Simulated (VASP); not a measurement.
Set up this calculation in VASP 6.6.1, as the native input.

* Task: band structure
* Functional: PBE
* Dispersion: rVV10
* Potentials or basis: VASP PAW PBE potentials, release 64 (Sn_d, P)
* Cutoff: 520 eV
* k mesh: 8 × 8 × 8
* Occupations: gaussian, width 0.01 eV
* Spin: no spin polarisation
* Further INCAR settings: ALGO = Normal; EDIFF = 1e-06

The system is SnP.

```
Sn P
1.0
     0.00000    2.99395    2.99395
     2.99395    0.00000    2.99395
     2.99395    2.99395    0.00000
Sn P
1 1
Direct
  0.50000 0.50000 0.50000
  0.00000 0.00000 0.00000
```

The cell comes from a database or a generator and needn't be the stable form of this composition.

The cell isn't the ideal one: volume scaled by 1.25.

One way to write it, as run:

POSCAR

```
SnP
1.0
    0.0000000000      2.9939493209      2.9939493209
    2.9939493209      0.0000000000      2.9939493209
    2.9939493209      2.9939493209      0.0000000000
Sn P
1 1
Direct
    0.5000000000      0.5000000000      0.5000000000
    0.0000000000      0.0000000000      0.0000000000
```

INCAR.step1

```
  PREC = Accurate
  ENCUT = 520
  EDIFF = 1E-6
  ISMEAR = 0
  SIGMA = 0.01
  LREAL = F
  LASPH = T
  NELM = 80
  ALGO = Normal
  ISIF = 2
  LWAVE = F
  LCHARG = T
  GGA = PE
  LUSE_VDW = T
  IVDW_NL = 2
  BPARAM = 10.0
  CPARAM = 0.0093
```

KPOINTS.step1

```
regular mesh
0
Gamma
  8 8 8
```

INCAR.step2

```
  PREC = Accurate
  ENCUT = 520
  EDIFF = 1E-6
  ISMEAR = 0
  SIGMA = 0.05
  LREAL = F
  LASPH = T
  NELM = 80
  ALGO = Normal
  ISIF = 2
  LWAVE = F
  LCHARG = F
  GGA = PE
  LUSE_VDW = T
  IVDW_NL = 2
  BPARAM = 10.0
  CPARAM = 0.0093
  ICHARG = 11
```

KPOINTS.step2

```
path GXWKGLUWLK,UX
10
line-mode
reciprocal
 0.0000000000  0.0000000000  0.0000000000  G
 0.5000000000  0.0000000000  0.5000000000  X

 0.5000000000  0.0000000000  0.5000000000  X
 0.5000000000  0.2500000000  0.7500000000  W

 0.5000000000  0.2500000000  0.7500000000  W
 0.3750000000  0.3750000000  0.7500000000  K

 0.3750000000  0.3750000000  0.7500000000  K
 0.0000000000  0.0000000000  0.0000000000  G

 0.0000000000  0.0000000000  0.0000000000  G
 0.5000000000  0.5000000000  0.5000000000  L

 0.5000000000  0.5000000000  0.5000000000  L
 0.6250000000  0.2500000000  0.6250000000  U

 0.6250000000  0.2500000000  0.6250000000  U
 0.5000000000  0.2500000000  0.7500000000  W

 0.5000000000  0.2500000000  0.7500000000  W
 0.5000000000  0.5000000000  0.5000000000  L

 0.5000000000  0.5000000000  0.5000000000  L
 0.3750000000  0.3750000000  0.7500000000  K

 0.6250000000  0.2500000000  0.6250000000  U
 0.5000000000  0.0000000000  0.5000000000  X
```

Potentials or basis: VASP PAW PBE potentials, release 64 (Sn_d, P).

Command:

```bash
$ cat potpaw_PBE.64/Sn_d/POTCAR potpaw_PBE.64/P/POTCAR > POTCAR
$ cp INCAR.step1 INCAR
$ cp KPOINTS.step1 KPOINTS
$ mpirun -np 1 vasp_std > vasp.out
$ cp INCAR.step2 INCAR
$ cp KPOINTS.step2 KPOINTS
$ mpirun -np 1 vasp_std > vasp.out
```

It gave:

| Item | Value |
| --- | --- |
| Band gap along the path | none (metal or under the smearing width) |

Caveat: the log is that of the step along the path at fixed density, whose energy, stress, charges and moments have no meaning; spin-orbit coupling is left out, which moves the levels of the heavy elements.

Run time: 80 s on 1 thread of Intel(R) Xeon(R) Platinum 8559C (Emerald Rapids) (shared host), peak memory 0.34 GiB.
